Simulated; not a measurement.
Mg3ZnO4 (R-3m) from a database of computed structures: a relaxation of cell and atoms in a plane-wave code (PBE). The input holds the cell as the database lists it.

```yaml
crystal:
  lattice:
    - [1.5127971401, 0.8734138361, 9.8561544949]
    - [-1.5127971401, 0.8734138361, 9.8561544949]
    - [0.0, -1.7468276722, 9.8561544949]
  atoms:
    - { symbol: Mg, position: [0.750222, 0.750222, 0.750222] }
    - { symbol: Mg, position: [0.5, 0.5, 0.5] }
    - { symbol: Mg, position: [0.249778, 0.249778, 0.249778] }
    - { symbol: Zn, position: [0.0, 0.0, 0.0] }
    - { symbol: O, position: [0.874929, 0.874929, 0.874929] }
    - { symbol: O, position: [0.623483, 0.623483, 0.623483] }
    - { symbol: O, position: [0.376517, 0.376517, 0.376517] }
    - { symbol: O, position: [0.125071, 0.125071, 0.125071] }
kpoints:
  mp_grid: { grid: [8, 8, 8] }
hamiltonian:
  xc: pbe
scf:
  occupations: { method: fermi_dirac, width: 0.02 }
relax:
  f_tol: 0.005
  cell: {}
```

The trajectory has 4 recorded frames, each with fractional positions and then forces in eV/Å along x, y and z. Some frames, the last among them, repeat a geometry solved again on a basis re-selected at its cell; pressure is positive in compression.

Step 1: energy 0.0 meV/atom from step 1, largest force component 0.040 eV/Å, pressure -0.16 GPa; a = 10.010 Å, b = 10.010 Å, c = 10.010 Å, α = 17.39°, β = 17.39°, γ = 17.39°
```
Mg 0.7502 0.7502 0.7502     0.000   0.000   0.040
Mg 0.5000 0.5000 0.5000     0.000   0.000   0.000
Mg 0.2498 0.2498 0.2498     0.000   0.000  -0.040
Zn 0.0000 0.0000 0.0000     0.000   0.000   0.000
O  0.8749 0.8749 0.8749     0.000   0.000  -0.038
O  0.6235 0.6235 0.6235     0.000   0.000   0.022
O  0.3765 0.3765 0.3765     0.000   0.000  -0.022
O  0.1251 0.1251 0.1251     0.000   0.000   0.038
```

Step 2: energy -0.1 meV/atom from step 1, largest force component 0.015 eV/Å, pressure -0.08 GPa; a = 10.009 Å, b = 10.009 Å, c = 10.009 Å, α = 17.38°, β = 17.38°, γ = 17.38°
```
Mg 0.7503 0.7503 0.7503     0.000   0.000   0.009
Mg 0.5000 0.5000 0.5000     0.000   0.000   0.000
Mg 0.2497 0.2497 0.2497     0.000   0.000  -0.009
Zn 0.0000 0.0000 0.0000     0.000   0.000   0.000
O  0.8748 0.8748 0.8748     0.000   0.000  -0.015
O  0.6235 0.6235 0.6235     0.000   0.000   0.010
O  0.3765 0.3765 0.3765     0.000   0.000  -0.010
O  0.1252 0.1252 0.1252     0.000   0.000   0.015
```

Step 3: energy -0.1 meV/atom from step 1, largest force component 0.002 eV/Å, pressure -0.02 GPa; a = 10.008 Å, b = 10.008 Å, c = 10.008 Å, α = 17.38°, β = 17.38°, γ = 17.38°
```
Mg 0.7504 0.7504 0.7504     0.000   0.000   0.000
Mg 0.5000 0.5000 0.5000     0.000   0.000   0.000
Mg 0.2496 0.2496 0.2496     0.000   0.000   0.000
Zn 0.0000 0.0000 0.0000     0.000   0.000   0.000
O  0.8748 0.8748 0.8748     0.000   0.000   0.000
O  0.6235 0.6235 0.6235     0.000   0.000   0.002
O  0.3765 0.3765 0.3765     0.000   0.000  -0.002
O  0.1252 0.1252 0.1252     0.000   0.000   0.000
```

Step 4: energy 0.0 meV/atom from step 1, largest force component 0.002 eV/Å, pressure -0.02 GPa; a = 10.008 Å, b = 10.008 Å, c = 10.008 Å, α = 17.38°, β = 17.38°, γ = 17.38°
```
Mg 0.7504 0.7504 0.7504     0.000   0.000   0.000
Mg 0.5000 0.5000 0.5000     0.000   0.000   0.000
Mg 0.2496 0.2496 0.2496     0.000   0.000   0.000
Zn 0.0000 0.0000 0.0000     0.000   0.000   0.000
O  0.8748 0.8748 0.8748     0.000   0.000   0.000
O  0.6235 0.6235 0.6235     0.000   0.000   0.002
O  0.3765 0.3765 0.3765     0.000   0.000  -0.002
O  0.1252 0.1252 0.1252     0.000   0.000   0.000
```

In 3 steps the volume changed by -0.1 %; between the first SCF and the last, each on a basis chosen for its cell, the energy fell by 0.0 meV an atom. At the end: space group R-3m (No. 166), trigonal; conventional cell a = 3.024 Å, c = 29.565 Å, 9.76 Å³ an atom. Mg is surrounded by 6 O at 2.12–2.13 Å; Mg is surrounded by 6 O at 2.13 Å; Zn is surrounded by 6 O at 2.16 Å; O is surrounded by 6 Mg at 2.13 Å; O is surrounded by 3 Mg at 2.12 Å and 3 Zn at 2.16 Å.

Run as `dft run input.yaml --threads 4 --pin off --max-ram 6451MiB --backend cpu --events-out ev --progress --plain --runs-dir out`.

Question: What wall time did it need on 4 threads of AMD EPYC (Zen 3), with other jobs on the host, load about 0.9 per core, and what peak of host memory did it reach?

Answer: About 20 s, with a peak of 0.54 GiB.

The values are computed, spin-unpolarised, and not measurements.
